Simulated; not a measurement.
## Does this entry for K2CdH4Se2O10 lie near equilibrium?

The cell is an entry of the Crystallography Open Database (COD).

```cif
data_K2CdH4Se2O10
_symmetry_space_group_name_H-M 'P-1'
_symmetry_Int_Tables_number 2
_cell_length_a 6.6250
_cell_length_b 7.5420
_cell_length_c 11.3490
_cell_angle_alpha 72.170
_cell_angle_beta 74.550
_cell_angle_gamma 70.130
loop_
_atom_site_label
_atom_site_type_symbol
_atom_site_symmetry_multiplicity
_atom_site_Wyckoff_symbol
_atom_site_fract_x
_atom_site_fract_y
_atom_site_fract_z
K1 K 2 i 0.2011 0.2530 0.5990
K3 K 2 i 0.2710 0.7330 0.9212
Cd Cd 2 i 0.2485 0.0268 0.2509
H7 H 2 i 0.3370 0.3400 0.2850
H9 H 2 i 0.3260 0.6890 0.2120
H11 H 2 i 0.3000 0.6500 0.3310
H13 H 2 i 0.1880 0.4000 0.2150
Se15 Se 2 i 0.2592 0.7699 0.5752
Se17 Se 2 i 0.2621 0.2337 0.9166
O19 O 2 i 0.1822 0.0949 0.0521
O21 O 2 i 0.3800 0.0933 0.8161
O23 O 2 i 0.3009 0.3176 0.2252
O25 O 2 i 0.1215 0.6520 0.5458
O27 O 2 i 0.2336 0.7183 0.2729
O29 O 2 i 0.4900 0.6274 0.6158
O31 O 2 i 0.0482 0.3947 0.8685
O33 O 2 i 0.4353 0.3360 0.9282
O35 O 2 i 0.3176 0.9389 0.4505
O37 O 2 i 0.1209 0.8798 0.6897
```

One atom of each set is listed.

Computed with an electronic-structure code: DFT, PBE, plane waves and PAW, scalar-relativistic, 420 eV cutoff, Γ-centred 4×4×2 k-points, Fermi–Dirac smearing 0.02 eV.

Task: Do the atoms and the cell lie near the calculated equilibrium?

Result: No. The largest force is 15 eV/Å, on atom 13 (H: 1 O at 0.80 Å; also 1 O at 2.00 Å), and the pressure is 14.2 GPa, with principal stresses up to 20 GPa in size. Bonds to hydrogen as short as 0.80 Å are the usual result of locating hydrogen with X-rays, and they can account for much of this: hydrogen has to be relaxed before the gradients can be taken for those of the compound.

Timing: the run behind this (38 atoms in its input) needed 33 s of wall time on 4 threads of Intel Xeon Platinum 8488C (Sapphire Rapids). The command was `dft run input.yaml --threads 4 --pin off --max-ram 8192MiB --backend cpu --events-out ev --progress --plain --runs-dir out`. The host was shared with other jobs. The program was a development build.
